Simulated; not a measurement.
These are results of DFT PBE, scalar-relativistic, plane waves, PAW, not measurements. Cutoff 420 eV, Γ-centred meshes of about 0.25 Å⁻¹ or finer for metals and 0.3 Å⁻¹ for insulators (2π included), Gaussian smearing. No spin polarisation. Cell and atoms relax within the symmetry of the start, first on a coarse mesh.

One candidate of a structure search for NbH2 was built on the sites of a database cell of MnO2 (P4_2/mnm), with a guessed size:

```
Nb H
1.0
     4.42847    0.00000    0.00000
     0.00000    4.42847    0.00000
     0.00000    0.00000    2.89271
Nb H
2 4
Direct
  0.00000 0.00000 0.00000
  0.50000 0.50000 0.50000
  0.30515 0.30515 0.00000
  0.19485 0.80515 0.50000
  0.69485 0.69485 0.00000
  0.80515 0.19485 0.50000
```

Problem. What does it relax into?

Solution. It goes from P4_2/mnm at 9.5 Å³/atom to P4_2/mnm at 8.8 Å³/atom, and is of the rutile type. Conventional cell: a = 4.067 Å, c = 3.193 Å. Around Nb lie 6 H at 1.88 Å; around H lie 3 Nb at 1.88 Å and 1 H at 1.99 Å.

```cif
data_structure
_symmetry_space_group_name_H-M 'P4_2/mnm'
_symmetry_Int_Tables_number 136
_cell_length_a 4.0670
_cell_length_b 4.0670
_cell_length_c 3.1931
_cell_angle_alpha 90.000
_cell_angle_beta 90.000
_cell_angle_gamma 90.000
_cell_volume 52.81
loop_
_atom_site_label
_atom_site_type_symbol
_atom_site_symmetry_multiplicity
_atom_site_Wyckoff_symbol
_atom_site_fract_x
_atom_site_fract_y
_atom_site_fract_z
_atom_site_occupancy
Nb1 Nb 2 a 0.00000 0.00000 0.00000 1
H1 H 4 f 0.32678 0.32678 0.00000 1
```

Problem. How far does this end lie above the lowest NbH2 cell of the search, and what is that cell?

Solution. It lies 251 meV/atom above the lowest cell, into which a cell as deposited in COD also relaxes. That cell is of the fluorite type. Space group Fm-3m (No. 225), cubic, a = 4.560 Å. Nb is surrounded by 8 H at 1.97 Å; around H lie 4 Nb at 1.97 Å and 6 H at 2.28 Å. Counting H atoms around Nb (those within 1.25 times the shortest such distance or 1.15 times the sum of covalent radii, 1.27 where that leaves under three), the guess's end has Nb 6 and the lowest cell has Nb 8. The lowest cell has 7.9 Å³/atom and no gap on its mesh; the guess's end has none either.

With hydrogen, zero-point motion can shift such differences by 10 meV/atom or more. Trial moments fell under 0.15 μB along the way in P4_2/mnm; another start might hold them. The guess's end is held by its symmetry and can be a saddle point. Forms with larger cells weren't tried and may lie lower. Some types were kept out of the candidates beforehand, so the set may lack a known form.

Wall time of the runs, where recorded: PBE single point (6 atoms), 4.7 s; PBE cell relaxation (5 runs, 3 to 6 atoms), 6 to 20 s each. They ran on one thread of AMD EPYC 7R43 (Zen 3). Launch command: `dft run input.yaml --threads 1 --pin off --max-ram 2560MiB --backend cpu --events-out ev --progress --plain --runs-dir out`. The times give a sense of scale, and aren't a controlled comparison. The hosts were shared, so the times are rough. The program was a development build.
